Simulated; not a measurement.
All cells below were computed with PBE (plane-wave PAW, no spin polarisation, atoms fixed as given).

Question: Which of them gave these results: no gap, pressure 4.6 GPa, largest force 1.01 eV/Å, largest positive Bader charge +1.90 e?
A.
Cs2AgF4 (420 eV, 8×8×8 mesh on the cell that ran, as a rule the primitive one, fermi-dirac 0.1 eV)
```
F Cs Ag
1.0
     0.00000    4.54449    0.00000
     4.54449    0.00000    0.00000
     2.27225    2.27225   -7.03945
F Cs Ag
4 2 1
Direct
  0.15000 0.15000 0.70000
  0.85000 0.85000 0.30000
  0.50000 0.00000 0.00000
  0.00000 0.50000 0.00000
  0.36000 0.36000 0.28000
  0.64000 0.64000 0.72000
  0.00000 0.00000 0.00000
```
B.
TiClO (420 eV, 9×10×5 mesh on the cell that ran, as a rule the primitive one, fermi-dirac 0.0168 eV)
Space group Pmmn:1 (No. 59). a = 3.317 Å, b = 3.799 Å, c = 7.951 Å, α = 90.00°, β = 90.00°, γ = 90.00°
```tsv
atom	site	symmetry	x	y	z
Ti	2b	mm2	0.0000	0.5000	0.1148
Cl	2a	mm2	0.5000	0.5000	0.3279
O	2a	mm2	0.5000	0.5000	0.9542
```
C.
LaTl3 (420 eV, 7×7×7 mesh on the cell that ran, as a rule the primitive one, gaussian 0.1104 eV)
```
Tl La
1.0
     4.79264    0.00000    0.00000
     0.00000    4.79264    0.00000
     0.00000    0.00000    4.79264
Tl La
3 1
Direct
  0.00000 0.50000 0.50000
  0.50000 0.00000 0.50000
  0.50000 0.50000 0.00000
  0.00000 0.00000 0.00000
```

Answer: B. The others gave LaTl3: no gap, 3.5 GPa; Cs2AgF4: no gap, 2.8 GPa.

Origins: LaTl3, a known structure type with other elements, at an estimated volume; TiClO, a known structure type with other elements, at an estimated volume; Cs2AgF4, a database entry at a rescaled volume. Caveats for one or more cells: many states at the Fermi level without spin polarisation, so a magnetic state may lie lower; correlation that this level lacks may open a gap in such a compound.

Run times: 3 timed runs behind this (inputs of 4 to 7 atoms) took 28 s to 1.8 min of wall time each, on one thread (processor not recorded). The program was a development build.
